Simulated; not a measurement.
## Structure relaxation of InCo3SnS2

Level of theory: DFT PBE, scalar-relativistic, plane waves, PAW. Cutoff 420 eV, Γ-centred k mesh, Gaussian smearing, no spin polarisation in the final step.

This is the end of a relaxation of cell and atoms.

```
In Co Sn S
1.0
     2.65165    1.53093    4.54783
    -2.65165    1.53093    4.54783
     0.00000   -3.06186    4.54783
In Co Sn S
1 3 1 2
Direct
  0.50000 0.50000 0.50000
  0.00000 0.50000 0.50000
  0.50000 0.50000 0.00000
  0.50000 0.00000 0.50000
  0.00000 0.00000 0.00000
  0.22156 0.22156 0.22156
  0.77844 0.77844 0.77844
```

Formation energies are uncorrected and refer to the elements' standard structures at the same level.

Question: What space group does it have?

Answer: R-3m (No. 166). Conventional cell: a = 5.303 Å, c = 13.643 Å. In has 6 Co at 2.74 Å and 6 S at 3.15 Å; Co is coordinated by 2 S at 2.16 Å, 2 Sn at 2.65 Å, 4 Co at 2.65 Å and 2 In at 2.74 Å; around Sn lie 6 Co at 2.65 Å and 2 S at 3.02 Å (next S at 3.42 Å); S is coordinated by 3 Co at 2.16 Å.

Question: What is its formation energy per atom?

Answer: -0.364 eV/atom.

Question: Is it a metal?

Answer: No, the gap on the 12×12×12 mesh is 0.21 eV.

The final run used a 12×12×12 mesh on its 7-atom cell and 0.01 eV smearing.

Cost: 2 runs of about 7.1 core-minutes in all, on Arm Neoverse V2 (shared hosts).